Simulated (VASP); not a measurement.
Set up this calculation in VASP 6.6.1, as the native input.

```
Task                   : single point
Functional             : PBE
Dispersion             : D3(BJ)
Potentials or basis    : VASP PAW PBE potentials, release 64 (Br, Zr_sv, N)
Cutoff                 : 520 eV
k mesh                 : 9 × 9 × 1
Occupations            : gaussian, width 0.05 eV
Spin                   : no spin polarisation
Dipole correction      : yes
Further INCAR settings : ALGO = Fast; EDIFF = 1e-06; NBANDS = 60
```

The structure of ZrBrN lies in POSCAR:

```
ZrBrN
1.0
    3.6348219614      0.0000000000      0.0000000000
   -1.8174109807      3.1478481568      0.0000000000
    0.0000000000      0.0000000000     30.6356255345
Br Zr N
4 4 4
Direct
    0.0000000000      0.0000000000      0.1468878119
    0.0000000000      0.0000000000      0.3612726221
    0.1666666667      0.3333333333      0.4667054293
    0.1666666667      0.3333333333      0.6810902396
    0.6666666667      0.3333333333      0.2116649168
    0.3333333333      0.6666666667      0.2964955172
   -0.5000000000      0.0000000000      0.5314825342
   -0.1666666667     -0.3333333333      0.6163131347
    0.3333333333      0.6666666667      0.2257866151
    0.6666666667      0.3333333333      0.2823738189
   -0.1666666667     -0.3333333333      0.5456042325
   -0.5000000000      0.0000000000      0.6021914363
```

The cell isn't the ideal one: upper layer slid by (1/6, 2/6) of the cell.

One way to write it, as run:

INCAR

```
ALGO = Fast
DIPOL = 0.5 0.5 0.414
EDIFF = 1E-6
ENCUT = 520
GGA = PE
IDIPOL = 3
ISIF = 2
ISMEAR = 0
IVDW = 12
LASPH = True
LCHARG = False
LDIPOL = True
LREAL = False
LWAVE = False
NBANDS = 60
NELM = 100
PREC = Accurate
SIGMA = 0.05
```

KPOINTS

```
k-points
0
Gamma
  9 9 1
```

Potentials or basis: VASP PAW PBE potentials, release 64 (Br, Zr_sv, N).

Launch:

```console
$ cat potpaw_PBE.64/Br/POTCAR potpaw_PBE.64/Zr_sv/POTCAR potpaw_PBE.64/N/POTCAR > POTCAR
$ mpirun -np 1 vasp_std > vasp.out
```

Results of the run:

```
Largest force              : 0.186 eV/Å
Band gap on the k mesh     : 1.51 eV, indirect (least direct gap 2.01 eV)
Dispersion energy per atom : -0.294 eV
```

It took 25 min on 1 thread of Intel(R) Xeon(R) Platinum 8559C (Emerald Rapids), on a shared host, peak memory 0.68 GiB.
